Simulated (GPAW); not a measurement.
Crystal: Ag.

```xyz
2
Lattice="2.9300 0.0000 0.0000 -1.4650 2.5375 0.0000 0.0000 0.0000 4.7900" Properties=species:S:1:pos:R:3 pbc="T T T"
Ag    1.4650    0.8458    3.5925
Ag    0.0000    1.6916    1.1975
```

This isn't the form of Ag at room conditions, which is fcc.

```yaml
Program: GPAW 26.7.0
Task: relaxation of cell and atoms
Functional: PBEsol
Dispersion: D3(BJ)
Potentials_or_basis: PAW data sets generated in the run's folder for this functional
Cutoff: 600 eV
Basis: pw
k_mesh: 8 × 8 × 4
Occupations: fermi-dirac, width 0.05 eV
Spin: no spin polarisation
```

At the start: pressure -10.8 GPa; volume 17.81 Å³/atom.

Problem. How do energy, volume and symmetry change on relaxing?

Solution. Over 9 steps the energy falls by 67.5 meV/atom and the volume is 16.02 Å³/atom (-10.0 %); space group P6_3/mmc (No. 194, to 0.05 Å).

The path:
| step | energy change (eV) | largest force (eV/Å) | pressure (GPa) | volume (Å³) |
| --- | --- | --- | --- | --- |
| 1 | 0.0000 | 0.0000 | -10.75 | 35.61 |
| 2 | -0.0551 | 0.0000 | -8.74 | 34.71 |
| 3 | -0.1294 | 0.0000 | 2.61 | 31.47 |
| 4 | -0.1340 | 0.0000 | -0.32 | 32.13 |
| 5 | -0.1341 | 0.0000 | 0.00 | 32.05 |
| 6 | -0.1342 | 0.0000 | 0.16 | 32.02 |
| 7 | -0.1344 | 0.0000 | 0.31 | 31.98 |
| 8 | -0.1347 | 0.0000 | 0.24 | 32.00 |
| 9 | -0.1349 | 0.0000 | 0.07 | 32.04 |

Final structure:
```
Ag
1.0
     2.84674    0.00000    0.00000
    -1.42337    2.46535    0.00000
     0.00000    0.00000    4.56491
Ag
2
Cartesian
  1.4234 0.8218 3.4237
  0.0000 1.6436 1.1412
```

Caveat: the real-space grid changes only in steps as the cell moves; pairwise dispersion overbinds metals, which lowers pressure and volume.

Run time: the PBEsol+D3(BJ) cell relaxation behind this (2 atoms in its input) took 1.9 min on one thread of Intel Xeon Platinum 8559C (Emerald Rapids). The host was shared, so the time is rough.
